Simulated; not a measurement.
Calculated with an electronic-structure code: YS, vacancy hop by nudged elastic band

Input:

```yaml
crystal:
  lattice:
    - [0.0, 5.466414, 5.466414]
    - [5.466414, 0.0, 5.466414]
    - [5.466414, 5.466414, 0.0]
  atoms:
    - { symbol: "Y", position: [0.25390543, 0.24546952, 0.24871192] }
    - { symbol: S, position: [-0.00246013, -0.00564426, -0.00353524] }
    - { symbol: "Y", position: [0.25497956, 0.24956682, 0.74558813] }
    - { symbol: S, position: [-0.00085043, 0.00043994, 0.49720021] }
    - { symbol: "Y", position: [0.24947277, 0.7451778, 0.25680514] }
    - { symbol: S, position: [-0.00596828, 0.5016292, 0.00100698] }
    - { symbol: "Y", position: [0.24790896, 0.74864293, 0.75075412] }
    - { symbol: S, position: [-0.0015303, 0.50023081, 0.49568742] }
    - { symbol: "Y", position: [0.74593992, 0.25535384, 0.2487175] }
    - { symbol: S, position: [0.50539158, 0.00373243, -0.00366042] }
    - { symbol: "Y", position: [0.75393754, 0.24436455, 0.75214092] }
    - { symbol: S, position: [0.4964609, -0.00156041, 0.5013876] }
    - { symbol: "Y", position: [0.74753757, 0.75402248, 0.24839698] }
    - { symbol: "Y", position: [0.75275524, 0.74796825, 0.75236553] }
    - { symbol: S, position: [0.50123484, 0.50302454, 0.49679965] }
kpoints:
  mp_grid: { grid: [2, 2, 2] }
magnetization:
  spin_polarized: false
scf:
  occupations: { method: cold, width: 0.15 }
hamiltonian:
  pseudopotentials: { kind: paw }
  xc: pbe
basis:
  ecutwfc: 420
neb:
  images: 5
  relax_end_points: true
  climbing: true
  f_tol: 0.05
  max_iterations: 40
  order_check: false
  final_atoms:
    - { symbol: "Y", position: [0.25390543, 0.24546952, 0.24871192] }
    - { symbol: S, position: [-0.00246013, -0.00564426, -0.00353524] }
    - { symbol: "Y", position: [0.25497956, 0.24956682, 0.74558813] }
    - { symbol: S, position: [-0.00085043, 0.00043994, 0.49720021] }
    - { symbol: "Y", position: [0.24947277, 0.7451778, 0.25680514] }
    - { symbol: S, position: [-0.00596828, 0.5016292, 0.00100698] }
    - { symbol: "Y", position: [0.24790896, 0.74864293, 0.75075412] }
    - { symbol: S, position: [-0.0015303, 0.50023081, 0.49568742] }
    - { symbol: "Y", position: [0.74593992, 0.25535384, 0.2487175] }
    - { symbol: S, position: [0.50539158, 0.00373243, -0.00366042] }
    - { symbol: "Y", position: [0.75393754, 0.24436455, 0.75214092] }
    - { symbol: S, position: [0.50276369, -0.50264723, 0.99460698] }
    - { symbol: "Y", position: [0.74753757, 0.75402248, 0.24839698] }
    - { symbol: "Y", position: [0.75275524, 0.74796825, 0.75236553] }
    - { symbol: S, position: [0.50123484, 0.50302454, 0.49679965] }
```

Launch command:

```bash
dft run input.yaml --threads 4 --pin off --max-ram 8192MiB --backend cpu --events-out ev --progress --plain --runs-dir out
```

Origin of the cell: a database entry, scaled a little.

The cell is 2×2×2 cells of YS with one S taken out; atom 12 (S) hops into the empty site, 3.84 Å away before the end points are relaxed. All atoms were shaken by about 0.02 Å first.

Output (shortened):

```
Warning: neb: disabling space-group detection — the band's intermediate images generally break the endpoint symmetry, so no spatial operation reduces the k-mesh or symmetrises the density, ex […]
Pseudopotentials: kind: paw
Pseudopotential: Y, paw, valence charge 11, recommended cutoff 420 eV (normal), Y.paw
Pseudopotential: S, paw, valence charge 6, recommended cutoff 420 eV (normal), S.paw
Functional definition: PBE
  exchange = pbe_x(kappa = kappa, mu = beta*pi^2/3)
  correlation = pbe_c(beta = beta)
parallel-image band execution: 4 concurrent image workers
NEB image 0
Crystal: 15 atoms, lattice volume = 326.691 Å³
Basis set: ecut = 420 eV, 6375 PW (Γ), exchange–correlation on 108×108×108 points (8 copies of the dense FFT grid, shifted against one another)
Bands: 80, of which v1, the nominal top of the filled ones, is band 65 counted from 1 (64 counted from 0)
[… 6 lines left out …]
Initial density: superposition of atomic densities (neutral atoms: chi_scale 0, normalization atom), corrected by the library's trained network
Functional: x = pbe(κ = 0.804, μ = 0.219515), c = pbe(β = 0.066725)
SCF iter   1: F=—  HF=-37131.938813 eV  Δρ=2.02e-3  dr2=2.64e-2
SCF iter   2: F=—  HF=-37131.933910 eV  S|Δr|=    0.00e0  Δρ=1.20e-3  dr2=1.07e-2
SCF iter   3: F=—  HF=-37131.933240 eV  S|Δr|=    0.00e0  Δρ=2.97e-4  dr2=1.04e-3
SCF iter   4: F=—  HF=-37131.933079 eV  S|Δr|=    0.00e0  Δρ=7.75e-5  dr2=8.15e-5
SCF iter   5: F=—  HF=-37131.932884 eV  S|Δr|=    0.00e0  Δρ=2.52e-5  dr2=7.01e-6
SCF iter   6: F=—  HF=-37131.932883 eV  S|Δr|=    0.00e0  Δρ=8.10e-6  dr2=5.17e-7
SCF iter   7: F=-37131.932883 eV  HF=-37131.932883 eV  S|Δr|=    0.00e0  Δρ=2.45e-6  dr2=3.25e-8
NEB iter   1: max|band force component| = 1.099e1 eV/Å  barrier→ = 8.8321 eV  barrier← = 8.8321 eV  Δτ_max = 0.2000 Å  (56 SCF iters)
NEB iter   2: max|band force component| = 4.763e0 eV/Å  barrier→ = 4.6021 eV  barrier← = 4.6021 eV  Δτ_max = 0.1468 Å  (40 SCF iters)
NEB iter   3: max|band force component| = 1.242e0 eV/Å  barrier→ = 3.3200 eV  barrier← = 3.3200 eV  Δτ_max = 0.0706 Å  (38 SCF iters)
NEB iter   4: max|band force component| = 2.146e-1 eV/Å  barrier→ = 3.1810 eV  barrier← = 3.1810 eV  CI = image 3  Δτ_max = 0.0342 Å  (33 SCF iters)
NEB iter   5: max|band force component| = 6.511e-2 eV/Å  barrier→ = 3.1702 eV  barrier← = 3.1702 eV  CI = image 3  Δτ_max = 0.0180 Å  (33 SCF iters)
NEB iter   6: max|band force component| = 6.077e-2 eV/Å  barrier→ = 3.1664 eV  barrier← = 3.1664 eV  CI = image 3  Δτ_max = 0.0086 Å  (30 SCF iters)
NEB iter   7: max|band force component| = 3.728e-2 eV/Å  barrier→ = 3.1649 eV  barrier← = 3.1649 eV  CI = image 3  Δτ_max = 0.0266 Å  (28 SCF iters)
NEB iter   8: max|band force component| = 7.952e-2 eV/Å  barrier→ = 3.1632 eV  barrier← = 3.1632 eV  CI = image 3  Δτ_max = 0.0173 Å  (6 SCF iters)
NEB iter   9: max|band force component| = 2.592e-2 eV/Å  barrier→ = 3.1629 eV  barrier← = 3.1629 eV  CI = image 3  Δτ_max = 0.0000 Å  (29 SCF iters)
--- NEB band (7 images, 9 band iterations, 293 SCF iterations, 96 more in tests of the images' electronic states and relaxations of end points) ---
  forward barrier  = 3.162896 eV
  backward barrier = 3.162901 eV
  lagrangian_above_aufbau_ev (what the smearing adds, to first order; not taken off the barriers): saddle image +0.009400 eV, end points -0.003119 and -0.003479 eV
  climbing image's point = of an order that was not read
  energies are F+E_penalty+E_count in eV, relative to image 0
  image     s (Å)  Δ vs image 0  max|band force component| (eV/Å)
      0    0.0000      0.000000                                 —
      1    0.7155      0.769224                          2.591e-2
      2    1.4314      2.386193                          2.200e-2
  *   3    2.1474      3.162896                          1.868e-2
      4    2.8633      2.386415                          2.202e-2
      5    3.5790      0.769715                          2.592e-2
      6    4.2944     -0.000006                                 —
```

The converged band:

```json
{"image": "0", "path over all atoms (Å)": "0.00", "ΔF (eV)": "0.000", "S x": "2.73", "y": "5.46", "z (Å)": "2.73"}
{"image": "1", "path over all atoms (Å)": "0.72", "ΔF (eV)": "0.769", "S x": "2.78", "y": "5.86", "z (Å)": "2.33"}
{"image": "2", "path over all atoms (Å)": "1.43", "ΔF (eV)": "2.386", "S x": "2.90", "y": "6.34", "z (Å)": "1.86"}
{"image": "3", "path over all atoms (Å)": "2.15", "ΔF (eV)": "3.163", "S x": "3.09", "y": "6.83", "z (Å)": "1.36"}
{"image": "4", "path over all atoms (Å)": "2.86", "ΔF (eV)": "2.386", "S x": "2.90", "y": "7.32", "z (Å)": "0.87"}
{"image": "5", "path over all atoms (Å)": "3.58", "ΔF (eV)": "0.770", "S x": "2.78", "y": "7.80", "z (Å)": "0.40"}
{"image": "6", "path over all atoms (Å)": "4.29", "ΔF (eV)": "0.000", "S x": "2.72", "y": "8.19", "z (Å)": "0.00"}
```

Relaxed start, forces in eV/Å:

```xyz
15
Lattice="0.000 5.466 5.466 5.466 0.000 5.466 5.466 5.466 0.000" Properties=species:S:1:pos:R:3:forces:R:3 pbc="T T T" image=0
Y     2.701    2.702    2.704   -0.001    0.001   -0.003
S    -0.007   -0.005   -0.003    0.000    0.000    0.000
Y     5.503    5.504    2.772   -0.002   -0.001    0.000
S     2.726    2.729   -0.003    0.000    0.000    0.000
Y     5.486    2.754    5.489    0.003    0.001    0.001
S     2.726   -0.005    2.730   -0.001    0.000    0.000
Y     8.167    5.436    5.437   -0.001   -0.003    0.000
S     5.459    2.729    2.730    0.000    0.000    0.000
Y     2.752    5.488    5.489    0.001    0.003    0.000
S    -0.007    2.729    2.730    0.000    0.000    0.000
Y     5.433    8.170    5.438   -0.002   -0.002   -0.001
S     2.726    5.462    2.730    0.000    0.000    0.000
Y     5.417    5.419    8.154    0.001    0.001    0.001
Y     8.218    8.221    8.222    0.001    0.000    0.004
S     5.459    5.462    5.463    0.000    0.000    0.000
```

Highest image (3), forces in eV/Å:

```xyz
15
Lattice="0.000 5.466 5.466 5.466 0.000 5.466 5.466 5.466 0.000" Properties=species:S:1:pos:R:3:forces:R:3 pbc="T T T" image=3
Y     2.749    2.752    2.755    0.003    0.001    0.001
S     0.047   -0.105   -0.102   -0.006    0.002    0.002
Y     5.309    5.537    2.658    0.005   -0.005   -0.002
S     2.659    2.587    0.139    0.005    0.004   -0.003
Y     5.309    2.656    5.539    0.005   -0.002   -0.005
S     2.659    0.136    2.590    0.005   -0.003    0.004
Y     8.166    5.165    5.167   -0.010    0.001    0.001
S     5.456    2.783    2.785   -0.006    0.005    0.005
Y     2.751    5.437    5.440    0.000   -0.001   -0.001
S     0.046    2.829    2.832   -0.006   -0.004   -0.004
Y     5.434    8.124    5.533   -0.001    0.005    0.002
S     3.093    6.828    1.364    0.019    0.001    0.001
Y     5.434    5.531    8.126   -0.001    0.002    0.005
Y     8.166    8.491    8.494   -0.009    0.000    0.000
S     5.456    5.407    5.410   -0.004   -0.005   -0.005
```

Relaxed end, forces in eV/Å:

```xyz
15
Lattice="0.000 5.466 5.466 5.466 0.000 5.466 5.466 5.466 0.000" Properties=species:S:1:pos:R:3:forces:R:3 pbc="T T T" image=6
Y     2.698    2.702    2.706    0.001    0.000    0.001
S    -0.010   -0.005   -0.001    0.000    0.000    0.000
Y     5.483    5.487    2.758    0.000   -0.001    0.000
S     2.723    2.728   -0.001    0.000    0.000    0.000
Y     5.499    2.771    5.507   -0.001    0.000    0.000
S     2.723   -0.005    2.732    0.000    0.000    0.000
Y     8.164    5.436    5.438    0.000    0.000    0.001
S     5.457    2.728    2.732    0.000    0.000    0.000
Y     2.749    5.487    5.492    0.000    0.000   -0.001
S    -0.010    2.728    2.732    0.000    0.000    0.000
Y     5.414    8.152    5.423    0.001    0.000    0.000
S     2.723    8.195   -0.001    0.000    0.000    0.000
Y     5.430    5.436    8.172    0.000    0.001    0.000
Y     8.215    8.221    8.224    0.000    0.000    0.000
S     5.457    5.462    5.465    0.000    0.000    0.000
```

Barrier of this path: 3.16 eV forwards, 3.16 eV backwards, after 9 band iterations.

Caveats: the k mesh is coarse if the cell is a metal; a small cell with a neutral vacancy and no spin, whose shape can make like sites unlike; the cell is held at a rescaled volume, and strain moves barriers; the hop was drawn among near neighbours and need not be the easiest path; few images and a loose tolerance, and neither the top nor the ends were tested for their order.

It ran for 4.1 min on 4 threads of Arm Neoverse V1, with other jobs on the host, peak memory 1.8 GiB, from the program's own first density.
